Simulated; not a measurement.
A plane-wave DFT run (scalar-relativistic PAW potentials unless the input names others): input and command.

```yaml
crystal:
  lattice:
    - [3.2346232182, 0.0, 0.0]
    - [-1.6173116091, 2.8012658786, 0.0]
    - [1.6173116091, 0.9337552929, 2.6410587982]
  atoms:
    - { symbol: Zr, position: [0.0, 0.0, 0.0] }
    - { symbol: O, position: [0.0, 0.5, 0.5] }
basis:
  ecutwfc: 500
kpoints:
  mp_grid: { grid: [12, 12, 13] }
hamiltonian:
  xc: lda+u
scf:
  occupations: { method: gaussian, width: 0.1 }
  max_iter: 100
output:
  forces: true
  eigenvalues: true
  stress: true
```

```bash
dft run input.yaml --threads 1 --pin off --max-ram 3072MiB --backend cpu --events-out ev --progress --plain --runs-dir out
```

Question: What is wrong with this input?

Answer: The program refuses it, because of an unknown functional (hamiltonian.xc: "r2scan" → "lda+u"). With the sound run's settings it is accepted.

Abridged log:
```
Error: YAML parse error: error: line 14 column 7: hamiltonian.xc: unknown variant `lda+u`, expected one of `lda`, `lda-pw`, `pw92`, `pbe`, `pbesol`, `rpbe`, `revpbe`, `blyp`, `pbe0`, `revpbe0`, `b3lyp`, `b3lyp5`, `hse06`, `wpbeh`, `hiss`, `lc_wpbe`, `cam_b3lyp`, `hf`, `r2scan`, `r2scanh`, `r2scan0`, `r2scan50`
  --> <input>:14:7
   |
12 |   mp_grid: { grid: [12, 12, 13] }
13 | hamiltonian:
14 |   xc: lda+u
   |       ^ hamiltonian.xc: unknown variant `lda+u`, expected one of `lda`, `lda-pw`, `pw92`, `pbe`, `pbesol`, `rpbe`, `revpbe`, `blyp`, `pbe0`, `revpbe0`, `b3lyp`, `b3lyp5`, `hse06`, `wpbeh`, `hiss`, `lc_wpbe`, `cam_b3lyp`, `hf`, `r2scan`, `r2scanh`, `r2scan0`, `r2scan50`
15 | scf:
16 |   occupations: { method: gaussian, width: 0.1 }
   |
```